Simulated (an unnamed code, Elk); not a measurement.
# Density of states of CmAs

```cif
data_structure
_symmetry_space_group_name_H-M 'Fm-3m'
_symmetry_Int_Tables_number 225
_cell_length_a 5.9010
_cell_length_b 5.9010
_cell_length_c 5.9010
_cell_angle_alpha 90.000
_cell_angle_beta 90.000
_cell_angle_gamma 90.000
_cell_volume 205.48
loop_
_atom_site_label
_atom_site_type_symbol
_atom_site_symmetry_multiplicity
_atom_site_Wyckoff_symbol
_atom_site_fract_x
_atom_site_fract_y
_atom_site_fract_z
_atom_site_occupancy
Cm1 Cm 4 b 0.50000 0.00000 0.00000 1
As1 As 4 a 0.00000 0.00000 0.00000 1
```

The runs use the primitive cell with vectors (0.000, 2.950, 2.950), (2.950, 0.000, 2.950), (2.950, 2.950, 0.000) Å, to which the k mesh refers.

The cell is COD entry 1008976, as deposited and not checked against the literature; nothing was relaxed.

Where the f shell is localised, expect the real compound to differ from this run without U.

Runs of this kind can end on a higher state of the open shell or of the magnetic order, so this needn't be the ground state of the method.

Spin–orbit coupling is left out, though it moves levels of the heavy atoms by tenths of an eV or more.

Method: Elk 11.2.3 with local patches, DFT, PBE, all-electron APW+lo, Dirac cores, scalar-relativistic bands.

Sampling and basis: a Γ-centred 9×9×9 k mesh, Fermi–Dirac smearing of 0.0816 eV, R·Kmax = 8 on the mean sphere radius, lmax = 10, spin-polarised from start moments Cm1 up, ending with a cell moment of 6.96 μB; the unnamed code's LAPW agrees with Elk's plain run of this crystal in finding no gap and within 0.2 μB a magnetic atom in the moment (where the two part, Elk's levels and gaps are left out).

Question: Which of the resolved shells contributes most within 0.3 eV of the Fermi level?

Answer: Cm f, with 47 % of all states there; Cm d follows with 13 %.

Question: Where is the centre of the filled Cm f states between -15 eV and the top of the filled states?

Answer: -2.90 eV from the Fermi level.

Question: Tabulate the density of states.

Answer: States per eV and cell, averaged over 0.6 eV, from -4.9 to 3.5 eV, with energies (bin centres) from the Fermi level; empty bins are left out. The partial columns, the largest 4 alone, are parts inside the muffin-tin spheres by angular momentum, or the part between the spheres (interstitial), summed over atoms of an element and both spins.
```tsv
E (eV)	spin-up	spin-down	Cm f	interstitial	Cm d	As p
-4.8	0.09	0.00	0.00	0.05	0.01	0.02
-4.2	0.66	0.14	0.12	0.38	0.04	0.18
-3.6	1.45	0.56	0.85	0.63	0.07	0.34
-3.0	9.58	0.64	8.78	0.82	0.10	0.40
-2.4	2.26	0.35	1.54	0.54	0.12	0.32
-1.9	1.66	2.12	0.37	1.57	0.51	1.18
-1.3	0.99	1.29	0.33	0.89	0.28	0.70
-0.7	0.46	0.08	0.09	0.20	0.08	0.15
-0.1	0.16	0.08	0.05	0.10	0.04	0.05
0.5	0.18	3.71	3.16	0.49	0.16	0.04
1.0	0.35	7.56	7.06	0.50	0.22	0.08
1.6	0.48	0.81	0.65	0.29	0.23	0.08
2.2	0.69	0.41	0.19	0.41	0.36	0.08
2.8	0.65	0.53	0.15	0.44	0.43	0.06
3.3	1.38	0.73	0.13	0.78	0.86	0.10
```

Wall time with 2 atoms in the input: unnamed code, 64 s, on one thread (processor not recorded). The unnamed code was a development build.
